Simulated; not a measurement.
A series in volume scale on MgAu

All results are calculated. Periodic Kohn-Sham DFT of a crystal at fixed atoms, scaled to volume_scale times the given cell; pressure positive in compression, energy less spherical unpolarised free atoms, largest_vzz the field gradient of largest size among the nuclei.

The cell before it is scaled or strained (space group Pm-3m, No. 221):
```
MgAu
1.0
      3.2590     0.0000     0.0000
      0.0000     3.2590     0.0000
      0.0000     0.0000     3.2590
Mg Au
1 1
Direct
  0.50000 0.50000 0.50000
  0.00000 0.00000 0.00000
```

Settings of every row: method all-electron LAPW; functional PBE; relativity scalar; k mesh 13x13x13; filling fermi-dirac; smearing width 0.05 eV; basis error target 0.25 meV/atom; nucleus gaussian.

Atom start moment: 0 on all atoms.

Limits: no spin-orbit coupling on heavy atoms.

| row | volume scale | V (Å³/atom) | pressure (GPa) | energy less free atoms (eV/atom) |
| --- | --- | --- | --- | --- |
| 1 | 0.95 | 16.442 | 9.485 | -2.9266 |
| 2 | 0.975 | 16.874 | ? | ? |
| 3 | 1 | 17.307 | 3.76 | -2.9616 |
| 4 | 1.025 | 17.74 | 1.44 | -2.9686 |
| 5 | 1.05 | 18.172 | -0.577 | -2.9697 |

Question: what pressure and energy less free atoms should row 2 give?

Worked fit of pressure. Take u = (V_r/V)^(2/3) − 1 with V_r = 17.523 Å³ an atom, which is twice the finite (Eulerian) strain; such expansions in the strain, on which the Birch-Murnaghan equation of state is built, carry the rest volume and the bulk modulus. The shown rows have u = 0.04336, 0.0083, -0.00817, -0.02395. Least squares give pressure = 2.5614 + 141.188 × u + 426.2 × u² GPa; a straight line predicts inner rows, each left out in turn, worse (root mean square 0.29 against 0.0074 GPa). The rows lie off it by 0.000, -0.003, 0.004, -0.001. The pressure vanishes at u = -0.0193, or V = 18.04 Å³ an atom, and there the bulk modulus at fixed shape and fractions is B = −V dP/dV = (2/3)(1 + u) dP/du = 81.6 GPa. The withheld row has u = 0.02548, so the fit gives 2.5614 + 141.188 × (0.02548) + 426.2 × (0.02548)² = 6.436 GPa.

The calculation gave 6.424 GPa. The fit lies 0.012 GPa (0.12 % of the column's range) above it; its largest miss of a shown row is 0.004 GPa.

Worked fit of energy less free atoms. Take u = (V_r/V)^(2/3) − 1 with V_r = 17.523 Å³ an atom, which is twice the finite (Eulerian) strain; such expansions in the strain, on which the Birch-Murnaghan equation of state is built, carry the rest volume and the bulk modulus. The shown rows have u = 0.04336, 0.0083, -0.00817, -0.02395. Least squares give energy less free atoms = −2.96588 + 0.4249 × u + 11.093 × u² eV/atom; a straight line predicts inner rows, each left out in turn, worse (root mean square 0.0077 against 2.6e-05 eV/atom). All shown rows lie on it to the printed digit. Its lowest point lies at u = -0.0192, or V = 18.04 Å³ an atom, and the curvature there gives the bulk modulus at fixed shape and fractions, B = (4/9)(1 + u)² E″(u)/V = 84.3 GPa. The withheld row has u = 0.02548, so the fit gives −2.96588 + 0.4249 × (0.02548) + 11.093 × (0.02548)² = -2.9479 eV/atom.

The calculation gave -2.9479 eV/atom. The fit meets it to the printed digit.

Timing: 5 timed runs behind this (inputs of 2 atoms) needed 30 to 53 s of wall time each (median 32 s), on one thread (processor not recorded). Launch command: `dft run input.yaml --threads 1 --pin off --max-ram 2048MiB --backend cpu --events-out ev --progress --plain --runs-dir out`. The program was a development build.
